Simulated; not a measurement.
**TiHg: moving Hg off its site**

TiHg, P4/mmm, a = 3.009 Å, c = 4.041 Å (as given, not relaxed at this level: 0.2 GPa). The structure is a COD entry; whether it is the stable form wasn't checked. The program: r2SCAN, PAW, 500 eV, Γ-centred 16×16×12 mesh on 2 atoms, Gaussian smearing 0.15 eV; no spin polarisation.

```
Ti Hg
1.0
     3.00900    0.00000    0.00000
     0.00000    3.00900    0.00000
     0.00000    0.00000    4.04100
Ti Hg
1 1
Cartesian
  1.5045 1.5045 2.0205
  0.0000 0.0000 0.0000
```

Atom 2 (Hg) moves by x along the unit vector (-0.513, -0.513, -0.689), with its periodic images; all else is held. y is the free energy of the cell over the start, F the force along the path summed over the moved atoms. Symmetry makes y even in x.

| x (Å) | y (meV) | F (eV/Å) |
| --- | --- | --- |
| -0.5000 | ? | ? |
| -0.2500 | 138.8 | 1.20 |
| 0.0000 | 0.0 | 0.00 |
| 0.1250 | 32.5 | -0.53 |
| 0.3125 | 226.5 | -1.62 |
| 0.3750 | 342.4 | -2.11 |
| 0.4375 | 491.8 | -2.69 |

Problem. Fit y = c2 x² + c4 x⁴ to the energies of the other rows, give the force constant, and predict energy and force of the missing row.

Solution. Least squares on the rows shown. y = 2056.0 x² + 2685.1 x⁴. The force constant is 2 c2 = 4.11 eV/Å² (for all images moving together, not for a lone atom). The force −dy/dx at the missing row is 3.40 eV/Å (computed 3.38). At x = -0.5000 the fit asked for gives 681.8 meV. The run gave 680.9 meV, so the fit is 0.9 meV too high, a small miss on the scale of the series.

Spin–orbit coupling is left out, which can shift energies with elements as heavy as these.

Time and hardware: 7 of the runs behind this (r2SCAN single point; inputs of 2 atoms) needed 29 s to 1.7 min of wall time each (median 98 s), on one thread of Arm Neoverse V2. Launch command: `dft run input.yaml --threads 1 --pin off --max-ram 2560MiB --backend cpu --events-out ev --progress --plain --runs-dir out`. The hosts were shared, and the program was a development build.
